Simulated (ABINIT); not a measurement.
Runs of ABINIT 10.8.3 (patched build) on EuO. The structure is cubic, space group Fm-3m (No. 225). The conventional cell has a = 5.144 Å, b = 5.144 Å, c = 5.144 Å, α = 90.00°, β = 90.00°, γ = 90.00°. Around Eu (site symmetry m-3m) lie 6 O at 2.57 Å. O (site symmetry m-3m) is surrounded by 6 Eu at 2.57 Å. 

```tsv
level	potentials or basis	k mesh	cutoff (eV)	fine-grid cutoff	mesh quality	gap on the mesh (eV)	pressure (GPa)	moment (μB)
PBEsol	JTH PAW PBE v2.0	5 × 5 × 5	626	1224.51 eV	coarse	none	-16.2	(c)
LDA	JTH PAW LDA v2.0	7 × 7 × 7	680	1278.94 eV	not flagged	none	(a)	6.90
LDA	JTH PAW LDA v2.0	4 × 4 × 4	680	1278.94 eV	coarse	none	-12.7	6.91
PBEsol	JTH PAW PBE v2.0	7 × 7 × 7	626	1224.51 eV	not flagged	none	(b)	1.42
PBEsol	JTH PAW PBE v2.0	4 × 4 × 4	626	1224.51 eV	coarse	none	-12.6	1.26
```

Alike in all rows: task single point; spin collinear, ferromagnetic start; cell as given; smearing fermi-dirac 0.05 eV.

Question: Fill in the values left out.

Answer: (a) -13.1; (b) -13.5; (c) 0.99.

Caveats: some runs use coarse meshes; spin-orbit coupling is left out, which moves the levels of the heavy elements; a cell with one magnetic atom can't hold antiferromagnetic order, which such compounds often take; without U or exact exchange the f levels are misplaced, which can close gaps and shift moments and volumes; the moment fell far below its start of 7 μB, so a state of higher moment may lie lower in energy (some runs); the PAW data sets were made with another functional, which shifts forces and pressure a little (some runs); so large a pressure means that the cell lies far from this level's equilibrium, or that cutoff or potentials fall short (some runs); the potentials were made for another functional, which shifts forces and pressure (some runs).

A k mesh can miss the band edges, and the runs leave out spin-orbit coupling on Eu.

A gap of «none» marks a metal or a gap under the smearing width.

Runs at the PBE level aren't shown here.

Wall-clock times with 2 atoms in the input: LDA single point (2 runs), 51 s to 3 min each; PBEsol single point (3 runs), 87 s to 3.7 min each. They ran on one thread of Arm Neoverse V1. Launch command: `abinit run.abi > log 2>&1`. Each time covers all that its run computed. The hosts were shared with other jobs.
